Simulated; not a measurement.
Sensitivity of the gradients in CaP2H6O9 to the input

Cell: a Materials Project structure (computed, not necessarily an observed phase).

```xyz
36
Lattice="5.6616 0.0000 0.0000 -2.5792 5.7413 0.0000 -1.3818 -1.3054 11.8118" Properties=species:S:1:pos:R:3 pbc="T T T"
Ca    3.6111    0.1321   10.6003
Ca   -1.9104    4.3038    1.2115
H     0.8876    1.5842    9.4992
H     0.8131    2.8517    2.3126
H    -1.7340    4.3303    9.3840
H     3.4347    0.1057    2.4278
H     0.5559    0.9696    6.1121
H     1.1447    3.4663    5.6997
H     4.0282    1.0316    6.0437
H    -2.3275    3.4043    5.7680
H     2.1722    4.0225    8.2377
H    -0.4716    0.4134    3.5741
H    -0.4462   -0.2519    8.1890
H     2.1468    4.6878    3.6227
P    -0.4558    2.9731   10.6634
P     2.1565    1.4628    1.1484
P     2.2976    1.4054    7.4073
P    -0.5969    3.0305    4.4044
O    -1.6831    2.5195   11.4236
O     3.3838    1.9164    0.3882
O     0.7511    3.4907   11.4160
O     0.9495    0.9452    0.3958
O    -0.0938    1.6981    9.7735
O     1.7945    2.7378    2.0382
O    -0.7753    4.1839    9.6695
O     2.4759    0.2520    2.1423
O     2.3328    1.2952    8.9272
O    -0.6322    3.1407    2.8846
O     0.9990    0.6093    6.9364
O     0.7017    3.8266    4.8753
O     3.5510    0.6301    6.8392
O    -1.8504    3.8059    4.9726
O     2.2462    2.8402    6.8600
O    -0.5456    1.5957    4.9518
O    -0.6644   -0.9620    8.8333
O     2.3651    5.3979    2.9785
```

Atom numbers follow the list; atoms alike are taken as one site, whose name carries the number of the first.

Reference run. The numbers come from a DFT calculation (PBE, plane waves and PAW, scalar-relativistic, 420 eV cutoff, Γ-centred 5×4×2 k-points, Fermi–Dirac smearing 0.02 eV).

(1) The input is changed as follows: `accuracy`: not typed → high. What happens to V_zz (10²¹ V/m²) and η?

Results:

(1) 

```tsv
site	atom	V_zz reference	η reference	V_zz changed	η changed
Ca	1	1.93	0.56	1.93	0.56
H3	3	2.19	0.11	2.19	0.11
H11	11	3.18	0.12	3.18	0.12
H13	13	3.64	0.12	3.64	0.12
P15	15	-4.37	0.48	-4.37	0.48
P17	17	-3.18	0.43	-3.18	0.43
O23	23	11.20	0.86	11.20	0.86
O25	25	11.67	0.79	11.67	0.79
O27	27	8.72	0.33	8.72	0.33
O29	29	12.18	0.87	12.18	0.87
O31	31	12.32	0.74	12.32	0.74
O35	35	-12.30	0.82	-12.30	0.82
```

All printed values agree. The table leaves out 6 of the 18 sites, with |V_zz| up to 8.48; their tensors move by 0.01 at most along any direction. SCF iterations: 9 and 11.

On the reference run: The lattice is static: at room temperature water may turn and average the couplings of its hydrogen.

Two timed runs behind this (inputs of 36 atoms) took 2.5 min of wall time each, on one thread of Arm Neoverse V1. Launch command: `dft run input.yaml --threads 1 --pin off --max-ram 2560MiB --backend cpu --events-out ev --progress --plain --runs-dir out`. The hosts were shared with other jobs. The program was a development build.
